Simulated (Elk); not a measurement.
Files that Elk wrote for MnO, in atomic units. Method: DFT, PBE, all-electron APW+lo, Dirac cores, scalar-relativistic bands (Elk 11.2.3 with local patches).

```
CELL_PARAMETERS angstrom
3.37170 0.00000 0.00000
-1.68585 2.91998 0.00000
0.00000 0.00000 5.38550
ATOMIC_POSITIONS crystal
Mn 0.33333 0.66667 0.01096
Mn 0.66667 0.33333 0.51096
O 0.33333 0.66667 0.37547
O 0.66667 0.33333 0.87547
```

The cell comes from COD entry 4117966, which wasn't checked; take it as a given geometry.

Settings: a Γ-centred 10×10×6 k mesh, Fermi–Dirac smearing of 0.0544 eV, R·Kmax = 8 on the mean sphere radius, lmax = 10, spin-polarised from start moments Mn1 up, Mn2 up, ending with a cell moment of 9.99 μB; no run of a second program bears this one out, and levels, gaps and moments can depend on Elk's basis and start.

Semilocal functionals without U often leave such compounds metallic or with too small a gap, and the real magnetic order may differ.

LSJ.OUT

```
Expectation values are computed only over the muffin-tin
Species : 1 (Mn)
 atom : 1
  L :  -0.1492481591E-16  0.4100662255E-17 -0.9631738698E-16
  S :    0.000000000       0.000000000       2.067353663    
  J :  -0.1492481591E-16  0.4100662255E-17   2.067353663    
 atom : 2
  L :  -0.3911130271E-17 -0.1497560085E-16 -0.4602666921E-15
  S :    0.000000000       0.000000000       2.067353663    
  J :  -0.3911130271E-17 -0.1497560085E-16   2.067353663    
Species : 2 (O)
 atom : 1
  L :  -0.2084407730E-16  0.5758992230E-20 -0.1110697694E-15
  S :    0.000000000       0.000000000      0.9630477586E-01
  J :  -0.2084407730E-16  0.5758992230E-20  0.9630477586E-01
 atom : 2
  L :  -0.1041705122E-16 -0.1805437996E-16  0.1110047662E-15
  S :    0.000000000       0.000000000      0.9630477586E-01
  J :  -0.1041705122E-16 -0.1805437996E-16  0.9630477586E-01
```

LINENGY.OUT

```
Species : 1 (Mn), atom : 1
 APW functions :
  l = 0, energy derivative = 0 :   0.1500000000    
  l = 1, energy derivative = 0 :   0.1500000000    
  l = 2, energy derivative = 0 :   0.1500000000    
  l = 3, energy derivative = 0 :   0.1500000000    
  l = 4, energy derivative = 0 :   0.1500000000    
  l = 5, energy derivative = 0 :   0.1500000000    
  l = 6, energy derivative = 0 :   0.1500000000    
  l = 7, energy derivative = 0 :   0.1500000000    
  l = 8, energy derivative = 0 :   0.1500000000    
  l = 9, energy derivative = 0 :   0.1500000000    
  l = 10, energy derivative = 0 :   0.1500000000    
 local-orbital functions :
  l.o. = 1, l = 0, energy derivative = 0 :   0.1500000000    
  l.o. = 1, l = 0, energy derivative = 1 :   0.1500000000    
  l.o. = 2, l = 1, energy derivative = 0 :   0.1500000000    
  l.o. = 2, l = 1, energy derivative = 1 :   0.1500000000    
  l.o. = 3, l = 2, energy derivative = 0 :   0.1500000000    
  l.o. = 3, l = 2, energy derivative = 1 :   0.1500000000    
  l.o. = 4, l = 0, energy derivative = 0 :   0.1500000000    
  l.o. = 4, l = 0, energy derivative = 0 :   -2.652090870    
  l.o. = 5, l = 1, energy derivative = 0 :   0.1500000000    
  l.o. = 5, l = 1, energy derivative = 0 :   -1.500170267    
  l.o. = 6, l = 2, energy derivative = 0 :   0.1500000000    
  l.o. = 6, l = 2, energy derivative = 0 :   0.3207176759    
  l.o. = 7, l = 2, energy derivative = 0 :   0.1500000000    
  l.o. = 7, l = 2, energy derivative = 1 :   0.1500000000    
  l.o. = 7, l = 2, energy derivative = 2 :   0.1500000000    
Species : 1 (Mn), atom : 2
 APW functions :
  l = 0, energy derivative = 0 :   0.1500000000    
  l = 1, energy derivative = 0 :   0.1500000000    
  l = 2, energy derivative = 0 :   0.1500000000    
  l = 3, energy derivative = 0 :   0.1500000000    
  l = 4, energy derivative = 0 :   0.1500000000    
  l = 5, energy derivative = 0 :   0.1500000000    
  l = 6, energy derivative = 0 :   0.1500000000    
  l = 7, energy derivative = 0 :   0.1500000000    
  l = 8, energy derivative = 0 :   0.1500000000    
  l = 9, energy derivative = 0 :   0.1500000000    
  l = 10, energy derivative = 0 :   0.1500000000    
 local-orbital functions :
  l.o. = 1, l = 0, energy derivative = 0 :   0.1500000000    
  l.o. = 1, l = 0, energy derivative = 1 :   0.1500000000    
  l.o. = 2, l = 1, energy derivative = 0 :   0.1500000000    
  l.o. = 2, l = 1, energy derivative = 1 :   0.1500000000    
  l.o. = 3, l = 2, energy derivative = 0 :   0.1500000000    
  l.o. = 3, l = 2, energy derivative = 1 :   0.1500000000    
  l.o. = 4, l = 0, energy derivative = 0 :   0.1500000000    
  l.o. = 4, l = 0, energy derivative = 0 :   -2.652090870    
  l.o. = 5, l = 1, energy derivative = 0 :   0.1500000000    
  l.o. = 5, l = 1, energy derivative = 0 :   -1.500170267    
  l.o. = 6, l = 2, energy derivative = 0 :   0.1500000000    
  l.o. = 6, l = 2, energy derivative = 0 :   0.3207176759    
  l.o. = 7, l = 2, energy derivative = 0 :   0.1500000000    
  l.o. = 7, l = 2, energy derivative = 1 :   0.1500000000    
  l.o. = 7, l = 2, energy derivative = 2 :   0.1500000000    
Species : 2 (O), atom : 1
 APW functions :
  l = 0, energy derivative = 0 :   0.1500000000    
  l = 1, energy derivative = 0 :   0.1500000000    
  l = 2, energy derivative = 0 :   0.1500000000    
  l = 3, energy derivative = 0 :   0.1500000000    
  l = 4, energy derivative = 0 :   0.1500000000    
  l = 5, energy derivative = 0 :   0.1500000000    
  l = 6, energy derivative = 0 :   0.1500000000    
  l = 7, energy derivative = 0 :   0.1500000000    
  l = 8, energy derivative = 0 :   0.1500000000    
  l = 9, energy derivative = 0 :   0.1500000000    
  l = 10, energy derivative = 0 :   0.1500000000    
 local-orbital functions :
  l.o. = 1, l = 0, energy derivative = 0 :   0.1500000000    
  l.o. = 1, l = 0, energy derivative = 1 :   0.1500000000    
  l.o. = 2, l = 1, energy derivative = 0 :   0.1500000000    
  l.o. = 2, l = 1, energy derivative = 1 :   0.1500000000    
  l.o. = 3, l = 0, energy derivative = 0 :   0.1500000000    
  l.o. = 3, l = 0, energy derivative = 0 :  -0.3728625298E-01
  l.o. = 4, l = 1, energy derivative = 0 :   0.1500000000    
  l.o. = 4, l = 1, energy derivative = 1 :   0.1500000000    
  l.o. = 4, l = 1, energy derivative = 2 :   0.1500000000    
Species : 2 (O), atom : 2
 APW functions :
  l = 0, energy derivative = 0 :   0.1500000000    
  l = 1, energy derivative = 0 :   0.1500000000    
  l = 2, energy derivative = 0 :   0.1500000000    
  l = 3, energy derivative = 0 :   0.1500000000    
  l = 4, energy derivative = 0 :   0.1500000000    
  l = 5, energy derivative = 0 :   0.1500000000    
  l = 6, energy derivative = 0 :   0.1500000000    
  l = 7, energy derivative = 0 :   0.1500000000    
  l = 8, energy derivative = 0 :   0.1500000000    
  l = 9, energy derivative = 0 :   0.1500000000    
  l = 10, energy derivative = 0 :   0.1500000000    
 local-orbital functions :
  l.o. = 1, l = 0, energy derivative = 0 :   0.1500000000    
  l.o. = 1, l = 0, energy derivative = 1 :   0.1500000000    
  l.o. = 2, l = 1, energy derivative = 0 :   0.1500000000    
  l.o. = 2, l = 1, energy derivative = 1 :   0.1500000000    
  l.o. = 3, l = 0, energy derivative = 0 :   0.1500000000    
  l.o. = 3, l = 0, energy derivative = 0 :  -0.3728625298E-01
  l.o. = 4, l = 1, energy derivative = 0 :   0.1500000000    
  l.o. = 4, l = 1, energy derivative = 1 :   0.1500000000    
  l.o. = 4, l = 1, energy derivative = 2 :   0.1500000000
```

EFG.OUT

```
(electric field gradient tensor is in Cartesian coordinates)
Species :    1 (Mn), atom :    1
 EFG tensor :
 -0.1330588767     -0.7255065278E-10 -0.3226964122E-10
 -0.7255065278E-10 -0.1330588768      0.2054794500E-10
 -0.3226964122E-10  0.2054794500E-10  0.2661177535    
 trace :  -0.1665334537E-15
 eigenvalues :
 -0.1330588769     -0.1330588767      0.2661177535    
Species :    1 (Mn), atom :    2
 EFG tensor :
 -0.1330588768     -0.2910576527E-11 -0.2101270080E-10
 -0.2910576527E-11 -0.1330588768      0.1090765900E-10
 -0.2101270080E-10  0.1090765900E-10  0.2661177535    
 trace :   0.6661338148E-15
 eigenvalues :
 -0.1330588768     -0.1330588768      0.2661177535    
Species :    2 (O), atom :    1
 EFG tensor :
  0.6195856089E-02 -0.8552486909E-10  0.4009150736E-10
 -0.8552486909E-10  0.6195855962E-02 -0.2634077969E-10
  0.4009150736E-10 -0.2634077969E-10 -0.1239171205E-01
 trace :   0.2775557562E-16
 eigenvalues :
 -0.1239171205E-01  0.6195855919E-02  0.6195856132E-02
Species :    2 (O), atom :    2
 EFG tensor :
  0.6195856054E-02 -0.3685432930E-10 -0.9962101718E-11
 -0.3685432930E-10  0.6195855997E-02  0.8952545096E-11
 -0.9962101718E-11  0.8952545096E-11 -0.1239171205E-01
 trace :   0.5204170428E-17
 eigenvalues :
 -0.1239171205E-01  0.6195855979E-02  0.6195856072E-02
```

Convert the first atom's largest eigenvalue in EFG.OUT to Vzz in SI units.

Elk prints second derivatives of an electron's potential energy, so Vzz = −(0.2661) × 9.7174×10²¹ V/m² = -2.59×10²¹ V/m².

The Elk run behind this (4 atoms in its input) took 25 min (wall time) on one thread of Intel Xeon Platinum 8488C (Sapphire Rapids). Launch command: `OMP_NUM_THREADS=1 elk`. The host was shared with other jobs, which can slow a run.
